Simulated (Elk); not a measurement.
Crystal: KBr.

```
CELL_PARAMETERS angstrom
0.00000 3.30000 3.30000
3.30000 0.00000 3.30000
3.30000 3.30000 0.00000
ATOMIC_POSITIONS crystal
Br 0.50000 0.50000 0.50000
K 0.00000 0.00000 0.00000
```

Base run:

| Item | Value |
| --- | --- |
| Program | Elk 11.2.3 (patched build) |
| Functional | PBE |
| Potentials or basis | APW+lo |
| rgkmax | 8 |
| k mesh | 7 × 7 × 7 |
| Occupations | fermi-dirac, width 0.05 eV |
| Spin | no spin polarisation |

Its results: band gap on the k mesh 4.46 eV, direct.

Problem. After a change of settings the same cell gave: band gap on the k mesh 4.30 eV, direct. Which change was it?
A. functional from PBE to TB-mBJ; muffin-tin radii from Br 2.4, K 2.4 bohr to K 2.4, Br 2.4 bohr
B. functional from PBE to PBEsol
C. functional from PBE to TB-mBJ
D. functional from PBE to LDA

Solution. B.

Not every run made on this cell is shown here.

Run times: 5 timed runs behind this (inputs of 2 atoms) took 13 to 68 s of wall time each (median 15 s), on 2 to 4 threads of AMD EPYC 9R45 (Zen 5) or Arm Neoverse V1. The hosts were shared, so the times are rough.
